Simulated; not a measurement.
## Band table of YbTl₃

```yaml
crystal:
  lattice:
    - [4.61300, 0.00000, 0.00000]
    - [0.00000, 4.61300, 0.00000]
    - [0.00000, 0.00000, 4.61300]
  atoms:
    - { symbol: Yb, position: [0.00000, 0.00000, 0.00000] }
    - { symbol: Tl, position: [0.00000, 0.50000, 0.50000] }
    - { symbol: Tl, position: [0.50000, 0.00000, 0.50000] }
    - { symbol: Tl, position: [0.50000, 0.50000, 0.00000] }
```

Atom numbers follow the list: Yb1, Tl2, Tl3, Tl4.

The geometry is COD entry 1527560, unchecked; take it as a test cell.

Semilocal functionals without a Hubbard term describe localised f shells poorly; where the shell is localised, the real material differs.

Spin–orbit coupling is left out, though it moves levels of the heavy atoms by tenths of an eV or more.

Method: DFT, PBE, all-electron LAPW, scalar-relativistic.

Settings: a Γ-centred 7×7×7 k mesh, Fermi–Dirac smearing of 0.08 eV, basis error target 1 meV/atom, no spin polarisation.

Path points, in fractions of the reciprocal vectors: Γ (0.000, 0.000, 0.000), X (0.000, 0.500, 0.000), M (0.500, 0.500, 0.000), R (0.500, 0.500, 0.500). Levels in eV from the Fermi level; bands 43 to 82, counted from the lowest band of the run. The gap is zero.

```
# k(1/Å) point b43 b44 b45 b46 b47 b48 b49 b50 b51 b52 b53 b54 b55 b56 b57 b58 b59 b60 b61 b62 b63 b64 b65 b66 b67 b68 b69 b70 b71 b72 b73 b74 b75 b76 b77 b78 b79 b80 b81 b82
0.000 Γ -12.23 -12.17 -12.17 -12.17 -11.92 -11.92 -11.53 -11.53 -11.53 -11.29 -11.29 -11.06 -10.96 -10.96 -10.96 -10.38 -3.66 -3.66 -1.51 -1.51 -1.51 -0.53 -0.53 -0.53 -0.49 -0.36 -0.36 -0.36 3.25 3.77 3.77 3.77 4.09 4.09 4.42 4.42 4.42 6.99 6.99 6.99
0.085 - -12.22 -12.17 -12.16 -12.16 -11.92 -11.91 -11.53 -11.53 -11.53 -11.30 -11.29 -11.07 -10.98 -10.98 -10.96 -10.35 -3.89 -3.64 -1.48 -1.48 -1.32 -0.53 -0.53 -0.53 -0.49 -0.36 -0.36 -0.35 3.35 3.41 3.50 3.50 3.77 4.12 4.74 4.74 5.15 6.81 6.93 6.93
0.170 - -12.19 -12.16 -12.14 -12.14 -11.91 -11.89 -11.54 -11.53 -11.53 -11.32 -11.29 -11.08 -11.02 -11.02 -10.96 -10.25 -4.44 -3.60 -1.42 -1.42 -0.95 -0.53 -0.53 -0.53 -0.49 -0.37 -0.37 -0.30 2.63 3.11 3.11 3.62 3.76 4.24 5.27 5.27 6.03 6.36 6.77 6.77
0.255 - -12.15 -12.15 -12.09 -12.09 -11.89 -11.85 -11.55 -11.52 -11.52 -11.35 -11.29 -11.11 -11.08 -11.08 -10.96 -10.09 -5.09 -3.53 -1.33 -1.33 -0.66 -0.53 -0.53 -0.52 -0.49 -0.37 -0.37 -0.13 1.92 2.76 2.76 3.74 3.86 4.60 5.73 5.73 5.79 6.68 6.68 6.91
0.341 - -12.14 -12.10 -12.03 -12.03 -11.88 -11.80 -11.57 -11.52 -11.52 -11.39 -11.29 -11.16 -11.16 -11.15 -10.96 -9.86 -5.76 -3.45 -1.21 -1.21 -0.55 -0.53 -0.53 -0.51 -0.49 -0.38 -0.38 0.20 1.29 2.49 2.49 3.73 3.97 5.16 5.35 5.76 5.76 7.02 7.02 7.73
0.426 - -12.12 -12.04 -11.96 -11.96 -11.86 -11.74 -11.58 -11.52 -11.52 -11.45 -11.29 -11.25 -11.25 -11.19 -10.96 -9.57 -6.41 -3.35 -1.09 -1.09 -0.52 -0.52 -0.51 -0.50 -0.49 -0.40 -0.40 0.57 0.75 2.30 2.30 3.71 3.95 4.69 5.51 5.51 6.23 7.66 7.66 8.44
0.511 - -12.11 -11.98 -11.87 -11.87 -11.84 -11.68 -11.60 -11.53 -11.53 -11.50 -11.35 -11.35 -11.30 -11.23 -10.96 -9.23 -7.03 -3.25 -0.98 -0.98 -0.52 -0.52 -0.50 -0.49 -0.47 -0.43 -0.43 0.31 0.92 2.19 2.19 3.70 3.75 4.43 5.26 5.26 7.28 8.38 8.38 8.98
0.596 - -12.10 -11.94 -11.82 -11.78 -11.78 -11.63 -11.61 -11.56 -11.56 -11.55 -11.41 -11.41 -11.33 -11.25 -10.96 -8.86 -7.56 -3.18 -0.90 -0.90 -0.53 -0.53 -0.49 -0.49 -0.45 -0.45 -0.42 0.01 1.20 2.13 2.13 3.45 3.69 4.38 5.07 5.07 8.39 9.05 9.05 9.30
0.681 X -12.10 -11.92 -11.81 -11.73 -11.73 -11.61 -11.61 -11.60 -11.60 -11.57 -11.43 -11.43 -11.34 -11.26 -10.96 -8.64 -7.83 -3.15 -0.87 -0.87 -0.53 -0.53 -0.49 -0.49 -0.46 -0.46 -0.38 -0.13 1.31 2.12 2.12 3.31 3.69 4.37 5.00 5.00 9.10 9.41 9.42 9.42
0.766 - -12.09 -11.92 -11.80 -11.74 -11.73 -11.61 -11.60 -11.60 -11.60 -11.57 -11.43 -11.43 -11.34 -11.26 -10.97 -8.61 -7.80 -3.32 -0.83 -0.76 -0.55 -0.53 -0.49 -0.49 -0.46 -0.46 -0.32 -0.23 1.08 1.98 2.43 3.28 3.87 4.49 4.93 5.09 8.48 9.18 9.26 9.88
0.851 - -12.07 -11.91 -11.78 -11.77 -11.73 -11.62 -11.61 -11.60 -11.60 -11.56 -11.43 -11.42 -11.35 -11.26 -11.01 -8.53 -7.68 -3.74 -0.75 -0.73 -0.63 -0.52 -0.48 -0.48 -0.46 -0.46 -0.43 -0.10 0.91 1.69 2.86 3.19 4.29 4.71 4.81 5.32 7.81 8.60 9.02 9.80
0.936 - -12.03 -11.90 -11.80 -11.76 -11.73 -11.62 -11.60 -11.60 -11.59 -11.55 -11.42 -11.42 -11.37 -11.26 -11.06 -8.40 -7.50 -4.25 -1.32 -0.60 -0.57 -0.52 -0.49 -0.48 -0.47 -0.46 -0.45 0.26 0.99 1.36 3.08 3.17 4.38 4.82 5.21 5.65 7.27 8.08 8.83 9.81
1.022 - -11.98 -11.89 -11.84 -11.73 -11.73 -11.62 -11.60 -11.60 -11.60 -11.55 -11.42 -11.40 -11.39 -11.27 -11.13 -8.23 -7.26 -4.80 -1.97 -0.55 -0.53 -0.50 -0.50 -0.48 -0.47 -0.46 -0.31 0.62 1.07 1.22 2.98 3.39 3.99 5.30 5.40 5.91 7.02 7.96 8.71 9.89
1.107 - -11.93 -11.89 -11.86 -11.73 -11.70 -11.62 -11.60 -11.60 -11.59 -11.54 -11.42 -11.41 -11.38 -11.29 -11.21 -8.00 -6.99 -5.32 -2.60 -0.53 -0.51 -0.51 -0.49 -0.48 -0.47 -0.46 -0.07 0.82 0.93 1.55 2.90 3.56 3.57 4.94 5.82 5.99 7.32 8.32 8.64 9.63
1.192 - -11.89 -11.88 -11.87 -11.73 -11.67 -11.63 -11.60 -11.60 -11.55 -11.53 -11.45 -11.41 -11.36 -11.31 -11.29 -7.75 -6.71 -5.81 -3.14 -0.52 -0.51 -0.51 -0.48 -0.48 -0.48 -0.46 0.18 0.63 1.15 1.97 2.84 3.19 3.68 4.37 5.59 6.57 7.96 8.59 8.74 9.20
1.277 - -11.90 -11.90 -11.82 -11.73 -11.64 -11.63 -11.60 -11.60 -11.52 -11.52 -11.49 -11.41 -11.35 -11.35 -11.34 -7.49 -6.48 -6.20 -3.53 -0.52 -0.51 -0.51 -0.48 -0.48 -0.47 -0.46 0.39 0.51 1.29 2.44 2.80 2.90 3.66 3.86 5.43 7.08 8.57 8.69 8.79 8.97
1.362 M -11.90 -11.90 -11.80 -11.73 -11.65 -11.61 -11.60 -11.60 -11.52 -11.52 -11.49 -11.40 -11.37 -11.35 -11.35 -7.35 -6.39 -6.39 -3.68 -0.51 -0.51 -0.51 -0.48 -0.48 -0.46 -0.46 0.47 0.47 1.33 2.79 2.79 2.79 3.33 3.83 5.37 7.33 8.57 8.57 9.04 9.14
1.482 - -11.91 -11.87 -11.83 -11.72 -11.65 -11.65 -11.64 -11.55 -11.54 -11.50 -11.49 -11.41 -11.36 -11.33 -11.32 -7.63 -6.34 -6.25 -3.39 -0.52 -0.51 -0.51 -0.48 -0.48 -0.47 -0.46 0.32 0.54 1.20 2.37 2.76 3.01 3.80 3.88 5.51 6.91 8.40 8.48 8.91 9.03
1.603 - -11.95 -11.91 -11.81 -11.75 -11.73 -11.70 -11.62 -11.57 -11.49 -11.47 -11.45 -11.42 -11.38 -11.26 -11.25 -8.19 -6.20 -5.95 -2.68 -0.53 -0.52 -0.51 -0.48 -0.48 -0.47 -0.47 0.00 0.68 0.75 2.37 2.72 3.52 3.63 4.23 6.02 6.24 7.48 8.22 8.58 9.79
1.723 - -12.00 -11.98 -11.86 -11.82 -11.77 -11.67 -11.63 -11.55 -11.53 -11.44 -11.43 -11.37 -11.33 -11.20 -11.17 -8.80 -5.95 -5.55 -1.80 -0.61 -0.54 -0.52 -0.50 -0.49 -0.48 -0.45 -0.27 0.07 1.07 2.71 2.83 3.09 4.13 4.23 5.66 6.35 6.95 7.78 8.50 8.68
1.844 - -12.05 -12.04 -11.96 -11.92 -11.80 -11.70 -11.63 -11.54 -11.47 -11.45 -11.36 -11.34 -11.22 -11.15 -11.10 -9.35 -5.60 -5.07 -1.20 -0.86 -0.53 -0.52 -0.51 -0.49 -0.49 -0.35 -0.30 -0.21 1.50 2.18 2.79 3.54 4.12 4.46 5.49 5.85 6.81 7.18 7.62 8.91
1.964 - -12.11 -12.10 -12.05 -12.02 -11.84 -11.79 -11.59 -11.53 -11.49 -11.37 -11.32 -11.24 -11.12 -11.10 -11.04 -9.80 -5.13 -4.56 -1.29 -1.13 -0.53 -0.52 -0.52 -0.50 -0.49 -0.39 -0.37 0.66 1.10 2.03 2.97 3.98 4.27 4.41 5.09 5.95 6.47 6.60 6.89 8.15
2.084 - -12.17 -12.14 -12.12 -12.10 -11.89 -11.86 -11.56 -11.53 -11.51 -11.33 -11.30 -11.13 -11.05 -11.04 -11.00 -10.12 -4.57 -4.09 -1.45 -1.33 -0.60 -0.53 -0.53 -0.52 -0.49 -0.39 -0.37 0.10 1.75 2.63 3.27 3.81 4.00 4.21 5.56 5.71 5.72 6.49 6.91 6.94
2.205 - -12.21 -12.16 -12.16 -12.15 -11.91 -11.91 -11.54 -11.53 -11.53 -11.30 -11.29 -11.07 -10.99 -10.98 -10.97 -10.32 -3.98 -3.77 -1.51 -1.46 -1.11 -0.53 -0.53 -0.53 -0.49 -0.37 -0.36 -0.32 2.91 3.28 3.46 3.69 3.83 3.93 4.94 4.95 5.54 6.55 6.86 6.98
2.325 Γ -12.23 -12.17 -12.17 -12.17 -11.92 -11.92 -11.53 -11.53 -11.53 -11.29 -11.29 -11.06 -10.96 -10.96 -10.96 -10.38 -3.66 -3.66 -1.51 -1.51 -1.51 -0.53 -0.53 -0.53 -0.49 -0.36 -0.36 -0.36 3.25 3.77 3.77 3.77 4.09 4.09 4.42 4.42 4.42 6.99 6.99 6.99
2.473 - -12.20 -12.16 -12.15 -12.15 -11.90 -11.90 -11.54 -11.52 -11.52 -11.30 -11.30 -11.08 -11.00 -11.00 -10.98 -10.29 -3.96 -3.96 -1.72 -1.09 -1.09 -0.53 -0.53 -0.53 -0.49 -0.39 -0.32 -0.32 2.81 2.81 3.47 3.95 3.95 3.95 4.55 5.64 5.64 6.30 6.93 6.93
2.620 - -12.16 -12.09 -12.09 -12.09 -11.85 -11.85 -11.59 -11.51 -11.51 -11.33 -11.33 -11.16 -11.09 -11.09 -11.00 -9.99 -4.50 -4.50 -2.19 -0.59 -0.59 -0.52 -0.52 -0.52 -0.49 -0.42 0.16 0.16 1.62 1.62 3.63 4.02 4.02 4.50 4.93 5.20 6.60 6.60 7.27 7.27
2.768 - -12.12 -12.01 -12.01 -11.96 -11.76 -11.76 -11.66 -11.49 -11.49 -11.36 -11.36 -11.28 -11.21 -11.21 -11.01 -9.50 -4.99 -4.99 -2.67 -0.56 -0.56 -0.51 -0.49 -0.49 -0.49 -0.44 0.56 0.56 1.30 1.30 3.08 3.73 4.17 4.17 5.54 6.27 6.50 6.50 8.64 8.64
2.915 - -12.09 -11.95 -11.95 -11.82 -11.75 -11.68 -11.68 -11.49 -11.49 -11.43 -11.39 -11.39 -11.31 -11.31 -11.02 -8.84 -5.34 -5.34 -3.00 -0.68 -0.68 -0.51 -0.50 -0.48 -0.48 -0.46 -0.23 -0.23 1.51 2.51 2.51 3.77 4.37 4.37 6.33 6.53 6.53 7.21 8.48 9.80
3.062 - -12.06 -11.91 -11.91 -11.86 -11.73 -11.73 -11.68 -11.58 -11.48 -11.48 -11.40 -11.40 -11.29 -11.29 -11.03 -8.03 -5.56 -5.56 -3.11 -1.22 -1.22 -0.57 -0.50 -0.48 -0.48 -0.46 -0.44 -0.44 0.06 3.60 3.60 3.64 4.62 4.62 6.35 6.92 6.92 7.25 9.60 10.26
3.210 - -12.05 -11.95 -11.94 -11.94 -11.79 -11.79 -11.70 -11.57 -11.45 -11.45 -11.43 -11.43 -11.17 -11.17 -11.04 -7.12 -5.68 -5.68 -3.05 -1.78 -1.78 -1.42 -0.49 -0.48 -0.48 -0.47 -0.47 -0.47 -0.42 3.13 4.30 4.30 4.97 4.97 5.75 7.77 7.77 8.20 10.03 10.03
3.357 - -12.04 -12.01 -12.01 -12.01 -11.80 -11.80 -11.77 -11.49 -11.46 -11.46 -11.43 -11.43 -11.08 -11.08 -11.05 -6.22 -5.72 -5.72 -3.20 -2.20 -2.15 -2.15 -0.49 -0.49 -0.49 -0.47 -0.47 -0.47 -0.45 2.43 4.55 4.55 5.42 5.42 5.63 8.81 8.81 9.01 9.58 9.58
3.505 R -12.04 -12.04 -12.04 -12.03 -11.80 -11.80 -11.80 -11.47 -11.47 -11.47 -11.42 -11.42 -11.05 -11.05 -11.05 -5.73 -5.73 -5.73 -3.59 -2.28 -2.28 -2.28 -0.49 -0.49 -0.49 -0.47 -0.47 -0.47 -0.45 2.11 4.61 4.61 5.63 5.63 5.63 9.30 9.30 9.35 9.35 9.35
3.625 - -12.04 -12.03 -12.02 -12.02 -11.80 -11.80 -11.78 -11.48 -11.47 -11.46 -11.43 -11.42 -11.07 -11.06 -11.05 -6.04 -5.80 -5.68 -3.28 -2.31 -2.23 -2.10 -0.49 -0.49 -0.49 -0.47 -0.47 -0.47 -0.45 2.33 4.56 4.59 5.48 5.50 5.62 8.83 9.14 9.20 9.36 9.52
3.746 - -12.03 -12.00 -11.97 -11.95 -11.81 -11.79 -11.73 -11.52 -11.47 -11.44 -11.44 -11.43 -11.15 -11.11 -11.06 -6.65 -6.02 -5.56 -2.79 -2.31 -2.08 -1.50 -0.49 -0.49 -0.48 -0.47 -0.47 -0.47 -0.44 2.83 4.43 4.51 5.00 5.25 5.60 7.82 8.60 8.81 9.41 9.82
3.866 - -12.02 -11.95 -11.89 -11.88 -11.82 -11.79 -11.64 -11.58 -11.48 -11.47 -11.43 -11.41 -11.26 -11.17 -11.07 -7.26 -6.37 -5.34 -2.38 -2.14 -1.85 -0.66 -0.49 -0.49 -0.48 -0.47 -0.47 -0.45 -0.27 3.20 4.18 4.32 4.41 5.17 5.59 6.86 7.87 8.40 9.46 9.86
3.986 - -12.02 -11.90 -11.83 -11.80 -11.80 -11.78 -11.64 -11.52 -11.50 -11.50 -11.44 -11.39 -11.36 -11.24 -11.08 -7.76 -6.79 -5.01 -2.00 -1.74 -1.53 -0.51 -0.49 -0.49 -0.47 -0.47 -0.47 -0.42 0.72 3.07 3.09 3.96 4.40 5.56 5.64 6.13 7.24 8.20 9.08 9.48
4.107 - -12.03 -11.86 -11.84 -11.77 -11.73 -11.71 -11.71 -11.53 -11.52 -11.50 -11.45 -11.42 -11.32 -11.31 -11.08 -8.15 -7.20 -4.57 -1.61 -1.16 -1.14 -0.49 -0.49 -0.49 -0.47 -0.47 -0.46 -0.35 1.83 1.86 2.81 3.44 4.28 5.38 5.62 6.16 7.03 8.23 8.29 9.47
4.227 - -12.05 -11.89 -11.79 -11.76 -11.75 -11.66 -11.64 -11.57 -11.56 -11.54 -11.46 -11.38 -11.37 -11.26 -11.04 -8.43 -7.54 -4.03 -1.25 -0.74 -0.67 -0.50 -0.49 -0.48 -0.47 -0.46 -0.46 0.00 0.69 2.54 2.74 2.85 4.14 5.09 5.28 5.58 7.37 8.58 8.63 9.45
4.347 - -12.08 -11.92 -11.79 -11.75 -11.74 -11.62 -11.61 -11.60 -11.59 -11.57 -11.44 -11.41 -11.34 -11.26 -10.99 -8.59 -7.76 -3.46 -0.97 -0.59 -0.55 -0.54 -0.49 -0.48 -0.46 -0.46 -0.29 -0.20 0.77 2.31 2.34 3.21 3.94 4.66 4.98 5.07 8.16 9.11 9.43 9.49
4.468 X -12.10 -11.92 -11.81 -11.73 -11.73 -11.61 -11.61 -11.60 -11.60 -11.57 -11.43 -11.43 -11.34 -11.26 -10.96 -8.64 -7.83 -3.15 -0.87 -0.87 -0.53 -0.53 -0.49 -0.49 -0.46 -0.46 -0.38 -0.13 1.31 2.12 2.12 3.31 3.69 4.37 5.00 5.00 9.10 9.41 9.42 9.42
5.431 R -12.04 -12.04 -12.04 -12.03 -11.80 -11.80 -11.80 -11.47 -11.47 -11.47 -11.42 -11.42 -11.05 -11.05 -11.05 -5.73 -5.73 -5.73 -3.59 -2.28 -2.28 -2.28 -0.49 -0.49 -0.49 -0.47 -0.47 -0.47 -0.45 2.11 4.61 4.61 5.63 5.63 5.63 9.30 9.30 9.35 9.35 9.35
5.516 - -12.03 -12.03 -12.03 -12.03 -11.80 -11.80 -11.79 -11.47 -11.47 -11.47 -11.43 -11.42 -11.05 -11.05 -11.05 -5.85 -5.76 -5.76 -3.41 -2.35 -2.20 -2.20 -0.49 -0.49 -0.49 -0.47 -0.47 -0.47 -0.45 2.22 4.57 4.61 5.56 5.56 5.62 9.04 9.29 9.29 9.29 9.43
5.601 - -12.01 -12.01 -12.01 -12.01 -11.80 -11.80 -11.77 -11.48 -11.47 -11.47 -11.44 -11.42 -11.08 -11.08 -11.08 -6.13 -5.85 -5.85 -2.95 -2.55 -1.97 -1.97 -0.49 -0.49 -0.49 -0.47 -0.47 -0.47 -0.45 2.51 4.47 4.64 5.34 5.34 5.58 8.33 9.15 9.15 9.28 9.65
5.686 - -11.98 -11.98 -11.98 -11.97 -11.79 -11.79 -11.74 -11.50 -11.47 -11.47 -11.46 -11.42 -11.11 -11.11 -11.11 -6.45 -5.98 -5.98 -2.82 -2.34 -1.61 -1.61 -0.49 -0.49 -0.48 -0.47 -0.47 -0.47 -0.44 2.86 4.33 4.75 4.99 4.99 5.53 7.39 8.97 8.97 9.25 9.98
5.772 - -11.95 -11.95 -11.94 -11.93 -11.77 -11.77 -11.70 -11.52 -11.49 -11.47 -11.47 -11.41 -11.16 -11.16 -11.16 -6.76 -6.10 -6.10 -3.09 -1.64 -1.18 -1.18 -0.49 -0.49 -0.48 -0.47 -0.46 -0.46 -0.42 3.14 4.18 4.53 4.53 5.05 5.45 6.37 8.81 8.81 9.21 10.37
5.857 - -11.93 -11.93 -11.89 -11.87 -11.74 -11.74 -11.65 -11.55 -11.53 -11.47 -11.47 -11.41 -11.22 -11.22 -11.22 -7.01 -6.22 -6.22 -3.33 -0.93 -0.74 -0.74 -0.48 -0.48 -0.47 -0.46 -0.41 -0.41 -0.35 3.29 3.99 3.99 4.04 5.17 5.54 5.57 8.70 8.70 9.18 10.50
5.942 - -11.91 -11.91 -11.85 -11.82 -11.69 -11.69 -11.59 -11.57 -11.57 -11.48 -11.48 -11.41 -11.28 -11.28 -11.28 -7.20 -6.31 -6.31 -3.52 -0.57 -0.54 -0.54 -0.48 -0.48 -0.47 -0.46 -0.11 -0.11 0.11 3.33 3.44 3.44 3.92 4.23 5.42 6.25 8.62 8.62 9.16 10.27
6.027 - -11.90 -11.90 -11.81 -11.76 -11.63 -11.63 -11.62 -11.60 -11.53 -11.50 -11.50 -11.41 -11.34 -11.33 -11.33 -7.31 -6.37 -6.37 -3.64 -0.52 -0.52 -0.52 -0.48 -0.48 -0.47 -0.46 0.29 0.29 0.87 2.99 2.99 3.31 3.33 3.85 5.38 6.95 8.58 8.58 9.14 9.46
6.112 M -11.90 -11.90 -11.80 -11.73 -11.65 -11.61 -11.60 -11.60 -11.52 -11.52 -11.49 -11.40 -11.37 -11.35 -11.35 -7.35 -6.39 -6.39 -3.68 -0.51 -0.51 -0.51 -0.48 -0.48 -0.46 -0.46 0.47 0.47 1.33 2.79 2.79 2.79 3.33 3.83 5.37 7.33 8.57 8.57 9.04 9.14
```

Run time: the run behind this (4 atoms in its input) took 88 s on one thread (processor not recorded). The program was a development build.
